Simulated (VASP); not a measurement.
Ti2O:

```
CELL_PARAMETERS angstrom
2.91940 0.00000 0.00000
-1.45970 2.52827 0.00000
0.00000 0.00000 4.71300
ATOMIC_POSITIONS crystal
Ti 0.33333 0.66667 0.72126
Ti 0.66667 0.33333 0.27874
O 0.00000 0.00000 0.00000
```

Base run:

- Program: VASP 6.6.1
- Functional: AM05
- Potentials or basis: VASP PAW PBE potentials, release 64 (Ti_sv, O)
- Cutoff: 520 eV
- k mesh: 10 × 10 × 6
- Occupations: fermi-dirac, width 0.05 eV
- Spin: no spin polarisation

Its results: pressure 4.6 GPa; largest force 1.309 eV/Å.

After a change of settings the same cell gave: pressure 18.5 GPa; largest force 0.761 eV/Å. Which change was it?
A. functional from AM05 to BLYP
B. functional from AM05 to PW91
C. functional from AM05 to RPBE
D. functional from AM05 to TPSS; further incar settings from ALGO = Fast; EDIFF = 1e-06 to ALGO = Normal; EDIFF = 1e-06

A.

BLYP binds less tightly than AM05, so the same cell stands under more pressure.

Caveats: the PAW data sets were made with another functional, which shifts forces and pressure a little.

Run times: 12 timed runs behind this (inputs of 3 atoms) took 81 s to 3.6 min of wall time each (median 1.8 min), on one MPI rank of Intel Xeon 6975P-C (Granite Rapids). Among them: RPBE band structure, 95 s; TPSS band structure, 3.6 min. This isn't a like-for-like benchmark. The hosts were shared, so the times are rough.
